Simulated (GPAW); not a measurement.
Runs of GPAW 26.7.0 on As. It takes space group R-3m (No. 166, trigonal). Conventional cell: a = 3.762 Å, b = 3.762 Å, c = 10.542 Å, α = 90.00°, β = 90.00°, γ = 120.00°. As (site symmetry 3m) has 3 As at 2.51 Å as nearest neighbours. 

```tsv
task	level	potentials or basis	cell	k mesh	smearing	band path	band points	optimizer	fmax	max steps	gap on the mesh (eV)	pressure (GPa)	relaxed volume (Å³/atom)	largest force (eV/Å)
band structure	LDA	PAW data sets generated in the run's folder for this functional, pw	as given	6 × 6 × 6	fermi-dirac 0.05 eV	GLB1,BZGX,QFP1Z,LP	60	-	-	-	-	(c)	-	0.21
relaxation of cell and atoms	r2SCAN	GPAW PAW data sets (gpaw-data 1.2.1), pw	relaxed	6 × 6 × 6	fermi-dirac 0.05 eV	-	-	FIRE	0.05 eV/Å	100	none	0.0	22.05	0.03
single point	RPBE	the program's PAW data sets (release 1.2.1) made for this functional, pw	as given	9 × 9 × 9	gaussian 0.05 eV	-	-	-	-	-	none	(b)	-	0.52
single point	PBEsol	PAW data sets generated in the run's folder for this functional, pw	as given	9 × 9 × 9	gaussian 0.02 eV	-	-	-	-	-	none	0.5	-	0.43
relaxation of cell and atoms	PBEsol+D3	PAW data sets generated in the run's folder for this functional, pw	relaxed	6 × 6 × 6	fermi-dirac 0.05 eV	-	-	FIRE	0.02 eV/Å	60	none	-0.1	(a)	0.01
```

Alike in all rows: no spin polarisation; cutoff (eV) 600.

Fill in the values left out.

(a) 20.66; (b) 5.7; (c) -1.3.

Caveats: the real-space grid changes only in steps as the cell moves (some runs); the PAW data sets were made with another functional, which shifts forces and pressure a little (some runs); pairwise dispersion overbinds metals, which lowers pressure and volume (some runs).

A k mesh can miss the band edges, and the runs leave out spin-orbit coupling on As.

A gap of «none» marks a metal or a gap under the smearing width.

Runs at the PBE level aren't shown here.

Wall-clock times with 2 atoms in the input: RPBE single point, 22 s; PBEsol single point, 22 s; LDA band structure, 27 s; PBEsol+D3 cell relaxation, 2.9 min; r2SCAN cell relaxation, 11 min. They ran on one thread of Arm Neoverse V1 or Arm Neoverse V2. Each time covers all that its run computed. The hosts were shared with other jobs.
